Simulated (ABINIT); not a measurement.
# LuN in ABINIT: the effect of functional

The system is LuN.

```xyz
2
Lattice="0.0000 2.3830 2.3830 2.3830 0.0000 2.3830 2.3830 2.3830 0.0000" Properties=species:S:1:pos:R:3 pbc="T T T"
Lu    0.0000    0.0000    0.0000
N     2.3830    2.3830    2.3830
```

Alike in all runs:

| Quantity | Value |
| --- | --- |
| Program | ABINIT 10.8.3 (patched build) |
| Task | single point |
| Potentials or basis | JTH PAW PBE v2.0 |
| Cutoff | 844 eV |
| k mesh | 10 × 10 × 10 |
| Occupations | fermi-dirac, width 0.05 eV |
| Spin | no spin polarisation |

```csv
functional,pressure (GPa)
PBE,2.5
LDA,-9.0
PBEsol,-4.0
RPBE,6.6
BLYP,8.4
AM05,-4.0
revPBE,?
PW91,2.1
WC,-3.5
```

Q: What does the run with functional revPBE give?

A: Pressure 5.5 GPa.

Caveats: the PAW data sets were made with another functional, which shifts forces and pressure a little (some runs).

Timing: 9 timed runs behind this (inputs of 2 atoms) took 1.9 to 3.5 min of wall time each (median 2.6 min), on one thread of Intel Xeon Platinum 8488C (Sapphire Rapids). The hosts were shared with other jobs, which can slow a run.
